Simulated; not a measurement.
Wanted: the native input for a run.

* Task: single point
* Functional: PBE
* Dispersion: D4
* Potentials or basis: PseudoDojo standard (PBE files)
* Cutoff: 1333 eV
* Density cutoff: 5333 eV
* k mesh: 8 × 8 × 5
* Occupations: fermi-dirac, width 0.05 eV
* Spin: collinear spin, random start
* Starting moments: [-0.99, 0.0, 0.0] μB

NiO2:

```xyz
3
Lattice="2.7829 0.0289 -0.0530 -1.3664 2.4479 0.0249 -0.0874 -0.0030 4.5740" Properties=species:S:1:pos:R:3 pbc="T T T"
Ni   -0.0437   -0.0015    2.2870
O    -0.0090    1.6407    1.3435
O     1.3381    0.8331    3.2024
```

The cell comes from a database or a generator and needn't be the stable form of this composition.

The cell isn't the ideal one: cell strained at random at fixed volume.

One way to write it, as run:

input.yaml

```yaml
crystal:
  lattice:
    - [2.782911, 0.028894, -0.052973]
    - [-1.366433, 2.447949, 0.024897]
    - [-0.087411, -0.003028, 4.573987]
  atoms:
    - { symbol: Ni, position: [0.0, 0.0, 0.5], spin: -0.99 }
    - { symbol: O, position: [0.3333333333, 0.6666666667, 0.293961] }
    - { symbol: O, position: [0.6666666667, 0.3333333333, 0.706039] }
hamiltonian:
  xc: pbe
  pseudopotentials: { kind: nc, accuracy: standard }
  dispersion: d4
magnetization:
  spin_polarized: true
kpoints:
  mp_grid: { grid: [8, 8, 5] }
scf:
  occupations: { method: fermi_dirac, width: 0.05 }
  initial_density: { chi_scale: 0.3 }
output:
  forces: true
  stress: true
  eigenvalues: true
```

Potentials or basis: PseudoDojo standard (PBE files).

Run with:

```bash
$ dft run input.yaml --threads 2 --pin off --max-ram 5120MiB --backend cpu --events-out ev --progress --plain --runs-dir out
```

Results of the run:

```yaml
Pressure: -0.3 GPa
Largest_force: 0.410 eV/Å
Band_gap_on_the_k_mesh: 0.84 eV, indirect (least direct gap 1.07 eV)
Net_moment: 0.00 μB per cell
Absolute_moment: 0.00 μB per cell
```

Caveat: odd divisions of the mesh miss points on the zone boundary, where band edges often lie, so the gap on the mesh can be too wide; the starting moments weren't kept.

Wall time 47 s on 2 threads of Arm Neoverse V2, on a shared host, peak memory 0.85 GiB.
